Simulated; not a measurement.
LuH$_{2}$ in the program, settings compared

input.yaml:

```yaml
crystal:
  lattice:
    - [0.0, 2.523072, 2.523072]
    - [2.523072, 0.0, 2.523072]
    - [2.523072, 2.523072, 0.0]
  atoms:
    - { symbol: Lu, position: [0.0, 0.0, 0.0] }
    - { symbol: H, position: [0.25, 0.25, 0.25] }
    - { symbol: H, position: [0.75, 0.75, 0.75] }
  symmetry: { tolerance: 0.0003 }
kpoints:
  mp_grid: { grid: [6, 6, 6], shift: [0, 0, 0] }
magnetization:
  spin_polarized: false
scf:
  occupations: { method: fermi_dirac }
hamiltonian:
  pseudopotentials: { kind: paw }
  xc: pbe
basis:
  ecutwfc: 420
output:
  forces: true
  stress: true
  eigenvalues: true
  write_density: true
  write_potential: true
  elf: true
  volumetric_format: npy
```

The command:

```bash
dft run input.yaml --threads 1 --pin off --max-ram 2560MiB --backend cpu --events-out ev --progress --plain --runs-dir out
```

Origin of the cell: a database entry, scaled a little.

The smearing width isn't typed, so it takes its default of 0.1 eV.

Output of this run (shortened):

```
SCF iter   1: F=—  HF=-14766.148802 eV  Δρ=5.75e-4  dr2=6.30e-5
SCF iter   2: F=—  HF=-14766.146763 eV  Δρ=3.27e-4  dr2=1.80e-5
SCF iter   3: F=—  HF=-14766.146834 eV  Δρ=1.21e-4  dr2=3.30e-6
SCF iter   4: F=—  HF=-14766.146832 eV  Δρ=4.03e-5  dr2=2.85e-7
SCF iter   5: F=-14766.146832 eV  HF=-14766.146832 eV  Δρ=1.38e-5  dr2=2.40e-8
SCF iter   6: F=-14766.146832 eV  HF=-14766.146832 eV  Δρ=2.28e-6  dr2=5.86e-10
SCF 1 converged in 6 iterations: F = -14766.146832 eV  dr2 = 5.86e-10
SCF converged after 6 iterations
Free energy (F): -14766.146832 eV
Harris-Foulkes:  -14766.146832 eV  (|F-HF|=7.89e-10)
Internal energy: -14766.130385 eV  (E = F + TS)
E sigma→0 (E₀):  -14766.138609 eV
Entropy (-TS):   -0.016446 eV (-5.482 meV/atom)
Fermi energy:    13.289712 eV
--- Per-component energies (eV) ---
  E_band       = -8.963580
  E_kinetic    = 448.331512
  E_local      = -6817.422086  (includes V_loc(G=0)·N_el)
  E_nonlocal   = 577.439643
  E_hartree    = 2857.008554
  E_xc         = -237.923413
  E_vxc        = -283.913144  (∫ρ·V_xc dr)
  E_paw        = -7374.407280  (= ΣΔE_a)
  E_vpaw       = 352.586564  (= ΣTr[D̂ρ^β])
  E_aug_tail   = -0.002406  (compensation charges beyond the density's cutoff)
  E_ewald      = -4219.154908
  E_smearing   = -0.016446  (= −TS)
  Σ components = -14766.146832   (vs F -14766.146832, Δ=0.00e0)
--- Forces (eV/Å), atoms counted from 1 ---
  atom   1  Lu    -0.000000     0.000000    -0.000000
  atom   2  H      0.000000     0.000000     0.000000
  atom   3  H      0.000000    -0.000000    -0.000000
  max |Σ_I F_I| component: 1.81e-19 eV/Å
--- Stress (GPa, compression-positive) ---
       -1.367437       0.000000       0.000000
        0.000000      -1.367437      -0.000000
       -0.000000       0.000000      -1.367437
  P = ⅓ Tr σ = -1.3674 GPa (-13.674 kbar)
```

The same input was run again with these changes:

1. `scf.convergence.dr2_threshold` default → 1.0e-05; `hamiltonian.xc` pbe → revpbe
2. `scf.lower_state_search` default → full; `scf.mixing.algorithm` default → broyden; `scf.mixing.beta` default → 0.3
3. `scf.n_extra_bands` default → 32; `hamiltonian.xc` pbe → revpbe; `scf.occupations.width` default → 0.005
4. `kpoints.mp_grid.shift` [0, 0, 0] → [0.5, 0.5, 0.5]; `scf.lower_state_search` default → full; `scf.occupations.width` default → 0.001

| run | end | SCF iterations | P (GPa) | max force component (eV/Å) | moment (μB) | ΔE(σ→0) (meV/atom) |
| --- | --- | --- | --- | --- | --- | --- |
| base | converged | 6 | -1.37 | 0.000 | – | 0 |
| 1 | converged | 6 | 0.38 | 0.000 | – | – |
| 2 | converged | 8 | -1.37 | 0.000 | – | 0.00 |
| 3 | converged | 6 | 0.36 | 0.000 | – | – |
| 4 | converged | 8 | -1.40 | 0.011 | – | -0.27 |

Energies are compared only where functional, datasets, charge and starting cell are the same.

Not properties of the system: run 1 (too coarse or loose: `scf.convergence.dr2_threshold` = 1.0e-05).

Caveats of the base run: no moments, though an odd count or open d shells may carry them; no spin-orbit coupling, though heavy elements are present; the k mesh is coarse if the cell is a metal.

Run 1: forces of this functional can be a tenth off on datasets made under PBE; the SCF threshold is loose for forces.
Run 3: forces of this functional can be a tenth off on datasets made under PBE.
Run 4: the k mesh keeps only part of the crystal's symmetry.

The base run took 0.72 s on 1 thread of Intel(R) Xeon(R) 6975P-C (Granite Rapids) (shared host), peak memory 0.42 GiB, from the program's own first density.
